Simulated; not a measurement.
A plane-wave DFT run (scalar-relativistic PAW potentials unless the input names others): input and command.

```yaml
crystal:
  lattice:
    - [4.4993695089, 0.0, 0.0]
    - [0.0, 4.4993695089, 0.0]
    - [0.0, 0.0, 7.8266589739]
  atoms:
    - { symbol: Xx, position: [0.5, 0.0, 0.3237976725] }
    - { symbol: Sr, position: [0.0, 0.5, 0.6762023275] }
    - { symbol: Al, position: [0.0, 0.0, 0.0] }
    - { symbol: Al, position: [0.5, 0.5, 0.0] }
    - { symbol: Al, position: [0.0, 0.5, 0.2044200555] }
    - { symbol: Al, position: [0.5, 0.0, 0.7955799445] }
basis:
  ecutwfc: 500
kpoints:
  mp_grid: { grid: [8, 8, 6] }
hamiltonian:
  xc: r2scan
scf:
  occupations: { method: gaussian, width: 0.1 }
  max_iter: 100
output:
  forces: true
  eigenvalues: true
  stress: true
```

```bash
dft run input.yaml --threads 1 --pin off --max-ram 2560MiB --backend cpu --events-out ev --progress --plain --runs-dir out
```

**Question.** What is wrong with this input?

**Answer.** The program refuses it, because of an unknown element (crystal.atoms[0].symbol: "Sr" → "Xx"). With the sound run's settings it is accepted.

Abridged log:
```
Error: YAML parse error: error: line 7 column 17: `Xx` is not an element symbol (H … Og, case-exact)
 --> <input>:7:17
  |
5 |     - [0.0, 0.0, 7.8266589739]
6 |   atoms:
7 |     - { symbol: Xx, position: [0.5, 0.0, 0.3237976725] }
  |                 ^ `Xx` is not an element symbol (H … Og, case-exact)
8 |     - { symbol: Sr, position: [0.0, 0.5, 0.6762023275] }
9 |     - { symbol: Al, position: [0.0, 0.0, 0.0] }
  |
```